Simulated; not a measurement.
What moves the gap on the k mesh of MgO?

```xyz
2
Lattice="0.0000 2.1351 2.1351 2.1351 0.0000 2.1351 2.1351 2.1351 0.0000" Properties=species:S:1:pos:R:3 pbc="T T T"
Mg    0.0000    0.0000    0.0000
O     2.1351    2.1351    2.1351
```

Atoms are numbered in the order listed.

Structure: COD 9006462, as refined from experiment and not relaxed. It was measured hot, at 1305 K.

These are results of an electronic-structure code, DFT, PBE, all-electron LAPW, scalar-relativistic, not measurements.

Sampling and basis: a Γ-centred 11×11×11 k mesh, Fermi–Dirac smearing of 0.01 eV, basis error target 1 meV/atom, no spin polarisation.

Semilocal functionals give too small gaps.

In this reference run the gap on the k mesh is 4.35 eV. Each change below is made alone, on the same k mesh, with fractional coordinates held unless an atom is moved; x, y and z are the Cartesian axes.

Question: Order the changes by the shift of the gap on the k mesh, most negative first.
A. no relativity
B. functional r2scan
C. volume scaled by 1.02
D. functional pbesol
E. volume scaled by 0.98
F. volume scaled by 1.06

Answer: F (-0.52 eV), C (-0.18 eV), D (-0.10 eV), A (+0.05 eV), E (+0.19 eV), B (+0.88 eV).

Run times: 7 timed runs behind this (inputs of 2 atoms) needed 4.9 to 9.3 s of wall time each (median 7.3 s), on one thread of Arm Neoverse V1 (where recorded). Launch command of the longest: `dft run input.yaml --threads 1 --pin off --max-ram 2048MiB --backend cpu --events-out ev --progress --plain --runs-dir out`. Some hosts were shared with other jobs. The program was a development build.
